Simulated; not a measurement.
## Point defect: P on a S site in ZrS3

Computed with an electronic-structure code, DFT PBE+D3(BJ), scalar-relativistic, plane waves, PAW. Run with 420 eV cutoff, 2×2×2 k-mesh, shifted by half a step, Gaussian smearing of 0.01 eV, collinear spin in charge 0 alone.

Host crystal, relaxed:

```cif
data_structure
_symmetry_space_group_name_H-M 'P 1'
_symmetry_Int_Tables_number 1
_cell_length_a 5.0856
_cell_length_b 3.6095
_cell_length_c 8.8999
_cell_angle_alpha 90.000
_cell_angle_beta 97.038
_cell_angle_gamma 90.000
_cell_volume 162.14
loop_
_atom_site_label
_atom_site_type_symbol
_atom_site_fract_x
_atom_site_fract_y
_atom_site_fract_z
_atom_site_occupancy
Zr1 Zr 0.28340 0.75000 0.65636 1
Zr2 Zr 0.71660 0.25000 0.34364 1
S1 S 0.87898 0.75000 0.16424 1
S2 S 0.12102 0.25000 0.83576 1
S3 S 0.23771 0.25000 0.44418 1
S4 S 0.76229 0.75000 0.55582 1
S5 S 0.52967 0.25000 0.83062 1
S6 S 0.47033 0.75000 0.16938 1
```

Supercell of 48 atoms, rows in host cell vectors: 1 0 1; -2 0 0; 0 -3 0. Atoms relax at the host's cell, keeping the symmetry that the supercell leaves at the site. The cell is small, so energies carry finite-size errors of tenths of an eV. The host's Kohn–Sham gap is 1.03 eV.

Defect: P on a S site, charge +1.

Command:

```bash
dft run input.yaml --threads 4 --pin off --max-ram 10240MiB --backend cpu --events-out ev --progress --plain --runs-dir out
```

The input:

```yaml
crystal:
  lattice:
    - [3.9571236831, 0.0, 8.8498921328]
    - [-10.1710171926, 0.0, -0.0437170504]
    - [0.0, -10.8284054454, 0.0]
  atoms:
    - { symbol: Zr, position: [0.6551774727, 0.6856090902, 0.4166666667] }
    - { symbol: Zr, position: [0.657054086, 0.687617978, 0.0833450406] }
    - { symbol: Zr, position: [0.657054086, 0.687617978, 0.7499882927] }
    - { symbol: Zr, position: [0.6557896058, 0.1864192013, 0.4166666667] }
    - { symbol: Zr, position: [0.6563573564, 0.1865407414, 0.0833589523] }
    - { symbol: Zr, position: [0.6563573564, 0.1865407414, 0.749974381] }
    - { symbol: Zr, position: [0.3433958037, 0.3138670397, 0.5871538963] }
    - { symbol: Zr, position: [0.3433958037, 0.3138670397, 0.2461794371] }
    - { symbol: Zr, position: [0.3451881812, 0.314729075, 0.9166666667] }
    - { symbol: Zr, position: [0.3425298785, 0.8133866494, 0.5831249528] }
    - { symbol: Zr, position: [0.3425298785, 0.8133866494, 0.2502083805] }
    - { symbol: Zr, position: [0.3435638472, 0.813899932, 0.9166666667] }
    - { symbol: P, position: [0.1645740271, 0.1383008591, 0.4166666667] }
    - { symbol: S, position: [0.1637970642, 0.1431605587, 0.0804675831] }
    - { symbol: S, position: [0.1637970642, 0.1431605587, 0.7528657502] }
    - { symbol: S, position: [0.164302148, 0.6417333919, 0.4166666667] }
    - { symbol: S, position: [0.1636889363, 0.6428137465, 0.0830068847] }
    - { symbol: S, position: [0.1636889363, 0.6428137465, 0.7503264487] }
    - { symbol: S, position: [0.8371062498, 0.857819226, 0.5821291733] }
    - { symbol: S, position: [0.8371062498, 0.857819226, 0.25120416] }
    - { symbol: S, position: [0.8364438789, 0.8587067572, 0.9166666667] }
    - { symbol: S, position: [0.8374993246, 0.3566769072, 0.5827577903] }
    - { symbol: S, position: [0.8374993246, 0.3566769072, 0.2505755431] }
    - { symbol: S, position: [0.836362681, 0.3572060466, 0.9166666667] }
    - { symbol: S, position: [0.4438011819, 0.6036817764, 0.5839635233] }
    - { symbol: S, position: [0.4438011819, 0.6036817764, 0.24936981] }
    - { symbol: S, position: [0.444936767, 0.6043250706, 0.9166666667] }
    - { symbol: S, position: [0.4433065843, 0.1032289026, 0.5833240121] }
    - { symbol: S, position: [0.4433065843, 0.1032289026, 0.2500093213] }
    - { symbol: S, position: [0.4444220314, 0.1034591821, 0.9166666667] }
    - { symbol: S, position: [0.5548105726, 0.3960224049, 0.4166666667] }
    - { symbol: S, position: [0.5579773879, 0.3979734509, 0.0822001332] }
    - { symbol: S, position: [0.5579773879, 0.3979734509, 0.7511332001] }
    - { symbol: S, position: [0.5549415445, 0.8965701435, 0.4166666667] }
    - { symbol: S, position: [0.555550246, 0.8970301701, 0.0835948664] }
    - { symbol: S, position: [0.555550246, 0.8970301701, 0.7497384669] }
    - { symbol: S, position: [0.8300645444, 0.6501475714, 0.5830633578] }
    - { symbol: S, position: [0.8300645444, 0.6501475714, 0.2502699756] }
    - { symbol: S, position: [0.8313660606, 0.6517154876, 0.9166666667] }
    - { symbol: S, position: [0.8291567656, 0.1484820352, 0.5832620689] }
    - { symbol: S, position: [0.8291567656, 0.1484820352, 0.2500712644] }
    - { symbol: S, position: [0.8300895595, 0.1497870623, 0.9166666667] }
    - { symbol: S, position: [0.1720960761, 0.3474432251, 0.4166666667] }
    - { symbol: S, position: [0.1688523992, 0.3501343393, 0.0814526645] }
    - { symbol: S, position: [0.1688523992, 0.3501343393, 0.7518806688] }
    - { symbol: S, position: [0.1675794126, 0.8490717957, 0.4166666667] }
    - { symbol: S, position: [0.1690402582, 0.8499395448, 0.0832139763] }
    - { symbol: S, position: [0.1690402582, 0.8499395448, 0.750119357] }
  host:
    lattice:
      - [5.0855085963, 0.0, 0.0218585252]
      - [0.0, 3.6094684818, 0.0]
      - [-1.1283849132, 0.0, 8.8280336076]
    atoms:
      - { symbol: Zr, position: [0.2834043165, 0.75, 0.6563621459] }
      - { symbol: Zr, position: [0.7165956835, 0.25, 0.3436378541] }
      - { symbol: S, position: [0.8789788567, 0.75, 0.1642378066] }
      - { symbol: S, position: [0.1210211433, 0.25, 0.8357621934] }
      - { symbol: S, position: [0.2377091562, 0.25, 0.4441787302] }
      - { symbol: S, position: [0.7622908438, 0.75, 0.5558212698] }
      - { symbol: S, position: [0.5296666986, 0.25, 0.830617016] }
      - { symbol: S, position: [0.4703333014, 0.75, 0.169382984] }
total_charge: 1
basis:
  ecutwfc: 420
  xc_grid: 2
kpoints:
  mp_grid: { grid: [2, 2, 2], shift: [0.5, 0.5, 0.5] }
hamiltonian:
  xc: pbe
  dispersion: d3bj
scf:
  occupations: { method: gaussian, width: 0.01 }
output:
  forces: true
  stress: false
  eigenvalues: true
  charged_corrections:
    defect_position: [0.16423781, 0.14262947, 0.41666667]
    epsilon: [[10.1837, 0.0, 0.0401], [0.0, 16.9081, 0.0], [0.0401, 0.0, 6.6528]]
relax:
  adjacent_minimum: "off"
  f_tol: 0.025
  max_steps: 45
```

From the output:

```
Warning: RAYON_NUM_THREADS=4 ignored (pool sized by the plan → 4); use --threads N
Crystal: 48 atoms, lattice volume = 972.818 Å³
Basis set: ecut = 420 eV, 18991 PW (Γ), exchange–correlation on 144×144×150 points (8 copies of the dense FFT grid, shifted against one another)
Bands: 227, of which v1, the nominal top of the filled ones, is band 179 counted from 1 (178 counted from 0)
Symmetry: 2 space group operations
Space group: Pm (ITA 6), of the structure as read, at distance tolerance 9.9e-5 Å
k-points: 2 of 8 (time reversal used)
relax step   1: F+E_penalty+E_count = -82616.26826458 eV  Δ(F+E_penalty+E_count) = +0.000e0 eV  max|allowed force component| = 4.562e-1 eV/Å  Δτ_max = 0.0000 Å
relax step   2: F+E_penalty+E_count = -82616.27098372 eV  Δ(F+E_penalty+E_count) = -2.719e-3 eV  max|allowed force component| = 3.372e-1 eV/Å  Δτ_max = 0.0895 Å
relax step   3: F+E_penalty+E_count = -82616.31123464 eV  Δ(F+E_penalty+E_count) = -4.025e-2 eV  max|allowed force component| = 5.892e-2 eV/Å  Δτ_max = 0.0778 Å
relax step   4: F+E_penalty+E_count = -82616.31273965 eV  Δ(F+E_penalty+E_count) = -1.505e-3 eV  max|allowed force component| = 3.708e-2 eV/Å  Δτ_max = 0.0079 Å
relax step   5: F+E_penalty+E_count = -82616.31371414 eV  Δ(F+E_penalty+E_count) = -9.745e-4 eV  max|allowed force component| = 1.898e-2 eV/Å  Δτ_max = 0.0059 Å
SCF converged after 6 iterations
Free energy (F): -82616.313714 eV
E sigma→0 (E₀):  -82616.313709 eV
Fermi energy:    7.867067 eV
```

The relaxation gained 0.05 eV in 5 steps. It took 47 s on 4 threads of Intel(R) Xeon(R) 6975P-C (Granite Rapids), with other jobs on the host, peak memory 2.4 GiB.